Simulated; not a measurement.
# Ge3N4: structure and electronic properties

The task, for Ge3N4: relax cell and atoms.

Method: DFT PBE, scalar-relativistic, plane waves, PAW.

**Measured values to compare with.**

From a printed reference work, data compilation, for a bulk crystal of Ge3N4: lattice constant a 8.038 Å; lattice constant c 3.074 Å.

How close the calculation comes is told below.

## Step 1: Starting point

The structure is hexagonal, space group P6_3/m (No. 176). The conventional cell has a = 8.051 Å, b = 8.051 Å, c = 3.084 Å, α = 90.00°, β = 90.00°, γ = 120.00°. Around Ge (site symmetry m) lie 4 N at 1.83 to 1.85 Å. N (site symmetry -6) has 3 Ge at 1.83 Å as nearest neighbours. N (site symmetry m) has 3 Ge at 1.84 to 1.85 Å as nearest neighbours.

As a file:

```cif
data_structure
_symmetry_space_group_name_H-M 'P 1'
_symmetry_Int_Tables_number 1
_cell_length_a 8.0509
_cell_length_b 8.0509
_cell_length_c 3.0835
_cell_angle_alpha 90.000
_cell_angle_beta 90.000
_cell_angle_gamma 120.000
_cell_volume 173.09
loop_
_atom_site_label
_atom_site_type_symbol
_atom_site_fract_x
_atom_site_fract_y
_atom_site_fract_z
_atom_site_occupancy
Ge1 Ge 0.82915 0.23548 0.75000 1
Ge2 Ge 0.59366 0.82915 0.25000 1
Ge3 Ge 0.23548 0.40634 0.25000 1
Ge4 Ge 0.76452 0.59366 0.75000 1
Ge5 Ge 0.40634 0.17085 0.75000 1
Ge6 Ge 0.17085 0.76452 0.25000 1
N1 N 0.66667 0.33333 0.75000 1
N2 N 0.33333 0.66667 0.25000 1
N3 N 0.66963 0.97272 0.75000 1
N4 N 0.69691 0.66963 0.25000 1
N5 N 0.97272 0.30309 0.25000 1
N6 N 0.02728 0.69691 0.75000 1
N7 N 0.33037 0.02728 0.25000 1
N8 N 0.30309 0.33037 0.75000 1
```

The structure comes from the Materials Project (structure only).

## Step 2: Quick check of gap, pressure and forces

input.yaml reads:

```yaml
crystal:
  lattice:
    - [8.0509314886, 0.0, 0.0]
    - [-4.0254657443, 6.9723111933, 0.0]
    - [0.0, 0.0, 3.08352139]
  atoms:
    - { symbol: Ge, position: [0.8291483, 0.2354845, 0.75] }
    - { symbol: Ge, position: [0.5936638, 0.8291483, 0.25] }
    - { symbol: Ge, position: [0.2354845, 0.4063362, 0.25] }
    - { symbol: Ge, position: [0.7645155, 0.5936638, 0.75] }
    - { symbol: Ge, position: [0.4063362, 0.1708517, 0.75] }
    - { symbol: Ge, position: [0.1708517, 0.7645155, 0.25] }
    - { symbol: "N", position: [0.66666667, 0.33333333, 0.75] }
    - { symbol: "N", position: [0.33333333, 0.66666667, 0.25] }
    - { symbol: "N", position: [0.6696316, 0.97271698, 0.75] }
    - { symbol: "N", position: [0.69691462, 0.6696316, 0.25] }
    - { symbol: "N", position: [0.97271698, 0.30308538, 0.25] }
    - { symbol: "N", position: [0.02728302, 0.69691462, 0.75] }
    - { symbol: "N", position: [0.3303684, 0.02728302, 0.25] }
    - { symbol: "N", position: [0.30308538, 0.3303684, 0.75] }
basis:
  ecutwfc: 420
kpoints:
  mp_grid: { grid: [3, 3, 6] }
hamiltonian:
  xc: pbe
scf:
  occupations: { method: gaussian, width: 0.1 }
output:
  forces: true
  stress: true
  eigenvalues: true
```

Started as:

```console
dft run input.yaml --threads 4 --pin off --max-ram 10240MiB --backend cpu --events-out ev --progress --plain --runs-dir out
```

Log, shortened:

```text
Warning: RAYON_NUM_THREADS=4 ignored (pool sized by the plan → 4); use --threads N
[...]
Pseudopotentials: kind: paw
Pseudopotential: Ge, paw, valence charge 14, recommended cutoff 420 eV (normal), Ge.paw
Pseudopotential: N, paw, valence charge 5, recommended cutoff 420 eV (normal), N.paw
Functional definition: PBE
[...]
Crystal: 14 atoms, lattice volume = 173.089 Å³
Basis set: ecut = 420 eV, 3377 PW (Γ), exchange–correlation on 108×108×48 points (8 copies of the dense FFT grid, shifted against one another)
Bands: 76, of which v1, the nominal top of the filled ones, is band 62 counted from 1 (61 counted from 0)
Symmetry: 12 space group operations
Space group: P63/m (ITA 176), of the structure as read, at distance tolerance 5.6e-5 Å
k-points: 12 of 54
[...]
SCF iter   1: F=—  HF=-28841.916063 eV  |F-HF|=—  |Δ(HF+E_count)|=         —  Δρ=2.24e-3  dr2=1.02e-2  ethr=1.77e-3  ⟨swp⟩=5.9  Hψ=3451  notcnv=0  defer=7
[...]
SCF iter   8: F=-28841.909758 eV  HF=-28841.909758 eV  |F-HF|=1.00e-7  |Δ(HF+E_count)|=   5.93e-7  Δρ=3.60e-6  dr2=2.63e-8  ethr=8.06e-11  ⟨swp⟩=10.2  Hψ=3471  notcnv=0
[...]
SCF converged after 8 iterations
Free energy (F): -28841.909758 eV
[...]
E sigma→0 (E₀):  -28841.909758 eV
Fermi energy:    9.958122 eV
[...]
--- Forces (eV/Å), atoms counted from 1 ---
  atom   1  Ge     0.05486726     0.02693949     0.00000000
  atom   2  Ge     0.00410335     0.06098618     0.00000000
  atom   3  Ge     0.05076391    -0.03404670    -0.00000000
  atom   4  Ge    -0.05076391     0.03404670     0.00000000
  atom   5  Ge    -0.00410335    -0.06098618    -0.00000000
  atom   6  Ge    -0.05486726    -0.02693949    -0.00000000
  atom   7  N     -0.00000000    -0.00000000     0.00000000
  atom   8  N      0.00000000     0.00000000    -0.00000000
[...]
--- Stress (GPa, compression-positive) ---
        5.554982      -0.000000      -0.000000
        0.000000       5.554982       0.000000
       -0.000000       0.000000       6.010604
  P = ⅓ Tr σ = 5.7069 GPa (57.069 kbar)
--- Band table (eV; the first three rows and the last of 12) ---
[...]
```

It took 3.9 s on 4 threads of Intel Xeon Platinum 8259CL at 2.50GHz (Skylake/Cascade Lake), shared host; peak memory 0.74 GiB.

The probe gives pressure 5.7 GPa, largest force 0.06 eV/Å, gap on this mesh 2.16 eV. The gap decides the next run's mesh: 6×6×10 points and a smearing of 0.02 eV.

## Step 3: Relaxing cell and atoms

input.yaml: that of step 2 with these lines changed.

```diff
@@ -23,3 +23,3 @@
 kpoints:
-  mp_grid: { grid: [3, 3, 6] }
+  mp_grid: { grid: [6, 6, 10] }
 hamiltonian:
@@ -27,3 +27,3 @@
 scf:
-  occupations: { method: gaussian, width: 0.1 }
+  occupations: { method: gaussian, width: 0.02 }
 output:
@@ -32 +32,10 @@
   eigenvalues: true
+  write_density: true
+  write_potential: true
+  elf: true
+  volumetric_format: npy
+relax:
+  adjacent_minimum: "off"
+  f_tol: 0.005
+  max_steps: 80
+  cell: { stress_tol: 0.05 }
```

Started as:

```console
dft run input.yaml --threads 4 --pin off --max-ram 10240MiB --backend cpu --events-out ev --progress --plain --runs-dir out
```

Log:

```text
Warning: RAYON_NUM_THREADS=4 ignored (pool sized by the plan → 4); use --threads N
Engine: dft, x86_64-unknown-linux-gnu
[... 4 set-up lines as earlier in the session ...]
  parameter kappa = 0.804
  parameter beta = 0.06672455060314922
  exchange = pbe_x(kappa = kappa, mu = beta*pi^2/3)
  correlation = pbe_c(beta = beta)
Crystal: 14 atoms, lattice volume = 173.089 Å³
Basis set: ecut = 420 eV, 3377 PW (Γ), exchange–correlation on 108×108×48 points (8 copies of the dense FFT grid, shifted against one another)
Bands: 76, of which v1, the nominal top of the filled ones, is band 62 counted from 1 (61 counted from 0)
[... 2 set-up lines as earlier in the session ...]
k-points: 48 of 360
Non-local potential: Ge, projectors of the file, l = 0: 2, l = 1: 2, l = 2: 3, l = 3: 1
Non-local potential: N, projectors of the file, l = 0: 2, l = 1: 2, l = 2: 1
PAW form: soft (Blöchl's): semilocal exchange-correlation on the pseudo side does not see the compensation charge
PAW one-centre angular grid: Ge, 590 points (default); XC on 64 Gauss nodes
PAW one-centre angular grid: N, 110 points (default); XC on 64 Gauss nodes
Initial density: superposition of atomic densities (neutral atoms: chi_scale 0, normalization atom), corrected by the library's trained network
Initial wavefunctions: pseudopotential atomic-orbital guess
Functional: x = pbe(κ = 0.804, μ = 0.2195149727645171), c = pbe(β = 0.06672455060314922)
SCF iter   1: F=—  HF=-28841.922410 eV  |F-HF|=—  |Δ(HF+E_count)|=         —  Δρ=2.21e-3  dr2=1.01e-2  ethr=1.77e-3  ⟨swp⟩=6.1  Hψ=13738  notcnv=0  defer=49
preconditioner: auto → Resta (q_TF=auto, 2.581 Å⁻¹)  ε∞=3.1  [insulator: Δε(μ)=2.202 eV  Ē_g=21.461 eV  σ=0.020 eV  W_gap=1.00  n_scr=56 (ndim 8)  ℏωp=31.4 eV  f_vac=0.076  D(μ)=0.00/eV (n_scr^D=0)  ε∞_Penn≈3.1]
SCF iter   2: F=—  HF=-28841.915737 eV  |F-HF|=—  |Δ(HF+E_count)|=   6.67e-3  Δρ=1.06e-3  dr2=1.91e-3  ethr=8.19e-6  ⟨swp⟩=2.0  Hψ=7479  notcnv=0  defer=390
SCF iter   3: F=—  HF=-28841.916082 eV  |F-HF|=—  |Δ(HF+E_count)|=   3.45e-4  Δρ=4.35e-4  dr2=4.01e-4  ethr=1.54e-6  ⟨swp⟩=2.0  Hψ=6345  notcnv=0  defer=390
SCF iter   4: F=—  HF=-28841.916119 eV  |F-HF|=—  |Δ(HF+E_count)|=   3.67e-5  Δρ=1.48e-4  dr2=6.68e-5  ethr=3.23e-7  ⟨swp⟩=2.0  Hψ=5962  notcnv=0  defer=390
SCF iter   5: F=—  HF=-28841.916119 eV  |F-HF|=—  |Δ(HF+E_count)|=   8.38e-7  Δρ=6.90e-5  dr2=1.22e-5  ethr=5.39e-8  ⟨swp⟩=2.0  Hψ=4611  notcnv=0  defer=390
SCF iter   6: F=—  HF=-28841.916126 eV  |F-HF|=—  |Δ(HF+E_count)|=   6.58e-6  Δρ=4.16e-5  dr2=3.85e-6  ethr=9.86e-9  ⟨swp⟩=2.0  Hψ=4730  notcnv=0  defer=390
SCF iter   7: F=—  HF=-28841.916127 eV  |F-HF|=—  |Δ(HF+E_count)|=   1.16e-6  Δρ=1.36e-5  dr2=2.73e-7  ethr=3.11e-9  ⟨swp⟩=2.2  Hψ=5204  notcnv=0  defer=390
SCF iter   8: F=-28841.916128 eV  HF=-28841.916128 eV  |F-HF|=8.46e-8  |Δ(HF+E_count)|=   6.33e-7  Δρ=3.45e-6  dr2=2.30e-8  ethr=8.06e-11  ⟨swp⟩=14.9  Hψ=27666  notcnv=0
SCF 1 converged in 8 iterations: F = -28841.916128 eV  dr2 = 2.30e-8
relax step   1: F+E_penalty+E_count = -28841.91612784 eV  Δ(F+E_penalty+E_count) = +0.000e0 eV  max|allowed force component| = 6.050e-2 eV/Å  Δτ_max = 0.0000 Å  P = +5.720 GPa  Ω = 173.089 Å³  (8 SCF iters, dr2 threshold 1.00e-7 eV, accepted)
[... from here on, the SCF cycles and remarks between the steps are left out ...]
relax step   2: F+E_penalty+E_count = -28841.98142031 eV  Δ(F+E_penalty+E_count) = -6.529e-2 eV  max|allowed force component| = 2.908e-2 eV/Å  Δτ_max = 0.0059 Å  P = +2.133 GPa  Ω = 176.202 Å³  energy of the carried Pulay correction = -8.586e-3 eV  (7 SCF iters, dr2 threshold 1.40e-6 eV, accepted)
relax step   3: F+E_penalty+E_count = -28841.98961327 eV  Δ(F+E_penalty+E_count) = -8.193e-3 eV  max|allowed force component| = 9.411e-3 eV/Å  Δτ_max = 0.0031 Å  P = +0.106 GPa  Ω = 178.013 Å³  energy of the carried Pulay correction = -1.351e-2 eV  (6 SCF iters, dr2 threshold 1.40e-6 eV, accepted)
relax step   4: F+E_penalty+E_count = -28841.98946009 eV  Δ(F+E_penalty+E_count) = +1.532e-4 eV  max|allowed force component| = 6.030e-3 eV/Å  Δτ_max = 0.0014 Å  P = -0.001 GPa  Ω = 178.102 Å³  energy of the carried Pulay correction = -1.375e-2 eV  (5 SCF iters, dr2 threshold 4.70e-8 eV, accepted)
relax step   5: F+E_penalty+E_count = -28841.98949755 eV  Δ(F+E_penalty+E_count) = -3.746e-5 eV  max|allowed force component| = 3.483e-3 eV/Å  Δτ_max = 0.0009 Å  P = +0.001 GPa  Ω = 178.091 Å³  energy of the carried Pulay correction = -1.372e-2 eV  (6 SCF iters, dr2 threshold 2.27e-9 eV, accepted)
relax step   6: F+E_penalty+E_count = -28842.00532906 eV  Δ(F+E_penalty+E_count) = -1.583e-2 eV  max|allowed force component| = 3.501e-3 eV/Å  Δτ_max = 0.0000 Å  P = +0.138 GPa  Ω = 178.091 Å³  stress off target by 1.38e-1 GPa  SCF on the basis re-selected at this cell (its energy is not comparable with the rows above)  (9 SCF iters)
relax step   7: F+E_penalty+E_count = -28842.00501407 eV  Δ(F+E_penalty+E_count) = +3.150e-4 eV  max|allowed force component| = 1.855e-4 eV/Å  Δτ_max = 0.0006 Å  P = +0.003 GPa  Ω = 178.229 Å³  energy of the carried Pulay correction = -3.780e-4 eV  (5 SCF iters, dr2 threshold 4.79e-8 eV, accepted)
relax step   8: F+E_penalty+E_count = -28842.00535605 eV  Δ(F+E_penalty+E_count) = -3.420e-4 eV  max|allowed force component| = 1.738e-4 eV/Å  Δτ_max = 0.0000 Å  P = +0.004 GPa  Ω = 178.229 Å³  stress off target by 5.86e-3 GPa  SCF on the basis re-selected at this cell (its energy is not comparable with the rows above)  (5 SCF iters)
basis re-selected at this cell: Δ(F+E_penalty+E_count) = -3.420e-4 eV, ΔP = +0.001 GPa vs the last step (what re-selecting the basis moved, of the pressure what is left beyond the Pulay correction that the steps carried, after the strain that the cell walked since its last selection, with what the two solves' SCF thresholds leave and, on support functions, any second-order correction that the steps lacked; it is no measure of the basis error at this ecutwfc). This SCF's stress stands 5.86e-3 GPa from its target on what of the cell is left free (relax.cell.stress_tol is 5.00e-2 GPa) and its largest allowed force component is 1.74e-4 eV/Å (relax.f_tol is 5.00e-3 eV/Å): within both
SCF converged after 5 iterations
Free energy (F): -28842.005356 eV
Harris-Foulkes:  -28842.005356 eV  (|F-HF|=3.64e-11)
Internal energy: -28842.005356 eV  (E = F + TS)
E sigma→0 (E₀):  -28842.005356 eV
Fermi energy:    9.402181 eV
--- Per-component energies (eV) ---
  E_band       = -849.282898
  E_kinetic    = 1719.646954
  E_local      = -16889.648432  (includes V_loc(G=0)·N_el)
  E_nonlocal   = 2906.661583
  E_hartree    = 7243.392311
  E_xc         = -929.039832
  E_vxc        = -993.556872  (∫ρ·V_xc dr)
  E_paw        = -13167.518616  (= ΣΔE_a)
  E_vpaw       = -2079.173519  (= ΣTr[D̂ρ^β])
  E_aug_tail   = 0.001740  (compensation charges beyond the density's cutoff)
  E_ewald      = -9725.501065
  E_smearing   = -0.000000  (= −TS)
  E_closure    = -0.000000  (closes the sum)
  Σ components = -28842.005356   (vs F -28842.005356, Δ=0.00e0)
--- Forces (eV/Å), atoms counted from 1 ---
  atom   1  Ge    -0.00013045     0.00003793     0.00000000
  atom   2  Ge    -0.00009807    -0.00009401     0.00000000
  atom   3  Ge    -0.00003238     0.00013194    -0.00000000
  atom   4  Ge     0.00003238    -0.00013194     0.00000000
  atom   5  Ge     0.00009807     0.00009401    -0.00000000
  atom   6  Ge     0.00013045    -0.00003793    -0.00000000
  atom   7  N      0.00000000     0.00000000     0.00000000
  atom   8  N     -0.00000000    -0.00000000     0.00000000
  atom   9  N      0.00017379    -0.00003266    -0.00000000
  atom  10  N      0.00011518     0.00013418     0.00000000
  atom  11  N      0.00005861    -0.00016684    -0.00000000
  atom  12  N     -0.00005861     0.00016684     0.00000000
  atom  13  N     -0.00017379     0.00003266     0.00000000
  atom  14  N     -0.00011518    -0.00013418    -0.00000000
  max |Σ_I F_I| component: 5.77e-18 eV/Å
--- Stress (GPa, compression-positive) ---
        0.005855       0.000000       0.000000
       -0.000000       0.005855       0.000000
        0.000000       0.000000       0.001242
  P = ⅓ Tr σ = 0.0043 GPa (0.043 kbar)
--- Band table (eV; the first three rows and the last of 48) ---
  k-point 0: bands = ["-16.0689", "-16.0440", "-16.0440", "-16.0403", "-16.0069", "-16.0069", "-16.0003", "-15.9748", "-15.9511", "-15.9394", "-15.9394", "-15.9265", "-15.9265", "-15.9249", "-15.9249", "-15.9143", "-15.9143", "-15.9042", "-15.8570", "-15.8570", "-15.8506", "-15.8506", "-15.8413", "-15.8241", "-15.8205", "-15.8137", "-15.8124", "-15.8124", "-15.8072", "-15.8072", "-8.9802", "-7.6328", "-7.6328", "-6.9466", "-6.7978", "-6.7978", "-5.4196", "-5.2632", "0.3337", "0.3337", "0.6699", "1.4099", "1.4099", "3.5024", "3.5024", "4.2734", "4.3544", "4.9709", "4.9709", "5.0063", "5.0063", "5.6894", "5.6894", "6.1215", "6.1256", "7.5892", "7.5892", "7.6369", "7.6369", "8.0516", "8.2705", "8.4909", "10.3135", "11.7409", "11.7409", "12.0341", "12.2564", "12.2564", "13.8860", "14.3116", "15.2822", "15.2822", "16.2153", "16.4726", "16.4726", "17.2207"]
[... 3 lines left out ...]
--- Relaxed structure (6 steps of the walk, 6 accepted, 2 SCFs on fresh bases) ---
  F+E_penalty+E_count = -28842.00535605 eV   max|allowed force component| = 1.738e-4 eV/Å   (the final SCF, on the basis selected at the relaxed cell)
  cell:  # Å, volume = 178.2285 Å³
    - [8.129390024601655, -1.885906508986345e-18, -5.856907268500777e-18]
    - [-4.064695012300827, 7.040258278576835, 2.9284536342503856e-18]
    - [-2.2432061267921295e-18, -1.3852904822420819e-33, 3.114086641809623]
  atoms:
    - { symbol: Ge, position: [0.8290918223730632, 0.23534623447275477, 0.75] }
    - { symbol: Ge, position: [0.5937455879003083, 0.829091822373063, 0.25] }
    - { symbol: Ge, position: [0.23534623447275477, 0.4062544120996916, 0.25] }
    - { symbol: Ge, position: [0.7646537655272453, 0.5937455879003083, 0.75] }
    - { symbol: Ge, position: [0.40625441209969154, 0.17090817762693689, 0.75] }
    - { symbol: Ge, position: [0.17090817762693686, 0.7646537655272453, 0.25] }
    - { symbol: N, position: [0.6666666666666667, 0.33333333333333337, 0.75] }
    - { symbol: N, position: [0.33333333333333337, 0.6666666666666667, 0.25] }
    - { symbol: N, position: [0.6695321237844467, 0.9725139304202598, 0.75] }
    - { symbol: N, position: [0.697018193364187, 0.6695321237844467, 0.25] }
    - { symbol: N, position: [0.97251393042026, 0.3029818066358132, 0.25] }
    - { symbol: N, position: [0.027486069579740147, 0.697018193364187, 0.75] }
    - { symbol: N, position: [0.33046787621555324, 0.027486069579740195, 0.25] }
    - { symbol: N, position: [0.30298180663581303, 0.3304678762155532, 0.75] }
```

Wall time 2.1 min (4 threads of Intel Xeon Platinum 8259CL at 2.50GHz (Skylake/Cascade Lake), shared host); peak memory 1.1 GiB.

The steps of the relaxation:

| step | energy from step 1 (eV/cell) | largest force component (eV/Å) | pressure (GPa) | volume (Å³) |
| --- | --- | --- | --- | --- |
| 1 | 0.0000 | 0.0605 | 5.72 | 173.09 |
| 2 | -0.0653 | 0.0291 | 2.13 | 176.20 |
| 3 | -0.0735 | 0.0094 | 0.11 | 178.01 |
| 4 | -0.0733 | 0.0060 | 0.00 | 178.10 |
| 5 | -0.0734 | 0.0035 | 0.00 | 178.09 |
| 6 | -0.0892 | 0.0035 | 0.14 | 178.09 |
| 7 | -0.0889 | 0.0002 | 0.00 | 178.23 |
| 8 | -0.0892 | 0.0002 | 0.00 | 178.23 |

Step 1 is the start. Steps 6, 8 each repeat the geometry before them on a plane-wave basis chosen anew, so the energy can jump there without any move.

|  | before | after | change |
| --- | --- | --- | --- |
| a (Å) | 8.051 | 8.129 | +1.0 % |
| b (Å) | 8.051 | 8.129 | +1.0 % |
| c (Å) | 3.084 | 3.114 | +1.0 % |
| volume (Å³/atom) | 12.36 | 12.73 | +3.0 % |
| shortest distance (Å) | 1.834 | 1.852 | +1.0 % |
| space group (0.01 Å) | P6_3/m | P6_3/m | same |

The run keeps the 12 symmetry operations of the start, so it could not have lowered the symmetry.

Density in a lattice plane of the grid's cell (edges 8.13 and 8.13 Å, at 0.250 of the third edge), which holds Ge and N.

Ten even steps from '0' (0.00 e/Å³) to '9' (45.17 e/Å³):
```
000000000000000000000000
000000000000000100000000
000000000000016600000000
000044000000027200000000
000393000000000000000000
000110000000000000000000
000000000000000000000000
000000000000000000000000
000000000000000000000000
000000000000000000000000
000001410000000000000000
000007810000000000000000
000002100000000000000000
000000000000000000000000
000000000000000000000000
000000000000000000000000
000000000000000000000000
000000000000000000000000
000000000000000000000000
000000000000000000000000
```
Columns run along the first of these edges and rows up along the second, over one cell in 24 and 20 even steps from the bottom left corner. Atoms in the plane (fractional): Ge at (0.59, 0.83), Ge at (0.24, 0.41), Ge at (0.17, 0.76), N at (0.33, 0.67), N at (0.70, 0.67), N at (0.97, 0.30), N at (0.33, 0.03).

ELF in the same plane.

Values, 12 rows by 12 columns:
```
0.01 0.09 0.49 0.75 0.71 0.16 0.12 0.23 0.21 0.20 0.09 0.04
0.03 0.19 0.15 0.18 0.21 0.28 0.26 0.03 0.15 0.50 0.60 0.13
0.12 0.20 0.03 0.32 0.73 0.81 0.32 0.17 0.74 0.84 0.75 0.06
0.17 0.25 0.27 0.78 0.06 0.74 0.21 0.72 0.33 0.63 0.43 0.03
0.10 0.12 0.28 0.75 0.80 0.28 0.15 0.85 0.80 0.50 0.07 0.03
0.12 0.14 0.20 0.31 0.28 0.12 0.11 0.47 0.21 0.05 0.02 0.02
0.85 0.72 0.17 0.02 0.24 0.10 0.02 0.02 0.04 0.04 0.02 0.47
0.32 0.75 0.15 0.19 0.17 0.03 0.02 0.04 0.05 0.04 0.20 0.77
0.83 0.50 0.19 0.12 0.03 0.07 0.05 0.04 0.04 0.05 0.49 0.65
0.60 0.09 0.03 0.06 0.42 0.50 0.20 0.02 0.02 0.07 0.42 0.75
0.05 0.01 0.14 0.74 0.61 0.80 0.46 0.02 0.03 0.03 0.06 0.13
0.00 0.05 0.60 0.83 0.32 0.85 0.12 0.10 0.17 0.12 0.03 0.01
```
Columns run along the first of these edges and rows up along the second, over one cell in 12 and 12 even steps from the bottom left corner. Atoms in the plane (fractional): Ge at (0.59, 0.83), Ge at (0.24, 0.41), Ge at (0.17, 0.76), N at (0.33, 0.67), N at (0.70, 0.67), N at (0.97, 0.30), N at (0.33, 0.03).

Both are smooth fields of the valence electrons: close to the nuclei they are not physical.

The highest ELF values outside the cores: 0.88 beside N, off the lines to its neighbours, 0.7 Å from N; 0.83 on the N–Ge line, 0.7 Å from N.

## Step 4: Results

| quantity | value |
| --- | --- |
| relaxed cell | a = 8.129 Å, b = 8.129 Å, c = 3.114 Å, α = 90.00°, β = 90.00°, γ = 120.00° |
| space group (0.01 Å) | P6_3/m (No. 176) |
| volume | 12.73 Å³/atom |
| formation energy (elements from runs with the same settings, not shown) | -0.00 eV/atom |

In words: Relaxation raised the volume by 3.0 %. Against the measured lattice constant a of Ge3N4, 8.038 Å (a printed reference work, data compilation), the calculated 8.129 Å is off by +1.1 %. Against the measured lattice constant c of Ge3N4, 3.074 Å (a printed reference work, data compilation), the calculated 3.114 Å is off by +1.3 %. That is the cell relaxed with PBE, without thermal expansion or zero-point motion.
